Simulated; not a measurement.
TaSb2:

```xyz
6
Lattice="5.1377 -1.8489 0.0000 5.1377 1.8489 0.0000 -4.2457 0.0000 7.1993" Properties=species:S:1:pos:R:3 pbc="T T T"
Ta    0.7507    0.0000    1.3606
Ta    5.2790    0.0000    5.8387
Sb    2.3404    0.0000    6.4052
Sb    3.6892    0.0000    0.7942
Sb    6.7787    0.0000    3.3455
Sb   -0.7490    0.0000    3.8538
```

The cell is a database's computed one.

| Item | Value |
| --- | --- |
| Program | unnamed code |
| Task | relaxation of cell and atoms |
| Functional | PBEsol |
| Potentials or basis | built-in PAW |
| Cutoff | 420 eV (not typed: the program's choice for these potentials) |
| k mesh | 8 × 8 × 4 |
| Occupations | fermi-dirac, width 0.05 eV |
| Spin | no spin polarisation |
| Hubbard terms | Ta d U = 6 eV |

At the start: volume 22.80 Å³/atom.

**Question.** How do energy, volume and symmetry change on relaxing?

**Answer.** It ends after 5 steps and the volume is 22.66 Å³/atom (-0.6 %); space group C2/m (No. 12, to 0.05 Å).

The path:
```tsv
step	energy change (eV)	largest force (eV/Å)	volume (Å³)
1	0.0000	0.2197	136.77
2	-0.0206	0.0397	136.00
3	-0.0211	0.0115	135.98
4	-0.0211	0.0015	135.98
5	-0.0209	0.0016	135.98
```

Final structure:
```
Ta Sb
1.0
     5.13885   -1.85888   -0.01528
     5.13885    1.85888   -0.01528
    -4.26808    0.00000    7.13029
Ta Sb
2 4
Direct
  0.14859 0.14859 0.18515
  0.85141 0.85141 0.81485
  0.59438 0.59438 0.88524
  0.40562 0.40562 0.11476
  0.85026 0.85026 0.46293
  0.14974 0.14974 0.53707
```

Caveat: the plane-wave basis is chosen anew once the cell has moved, so the energies of steps on either side of that aren't comparable; U without spin polarisation on a metal has little footing; the PAW data sets come from PBE, with cores solved anew for the run's functional, which leaves a small shift of forces and pressure; the U is typed as a test and isn't derived for this compound.

The PBEsol+U cell relaxation behind this (6 atoms in its input) needed 2.4 min (wall time) on 2 threads of Intel Xeon Platinum 8175M (Skylake/Cascade Lake), with a peak memory of 1.1 GiB. Launch command: `dft run input.yaml --threads 2 --pin off --max-ram 5632MiB --backend cpu --events-out ev --progress --plain --runs-dir out`. The host was shared, and the program was a development build.
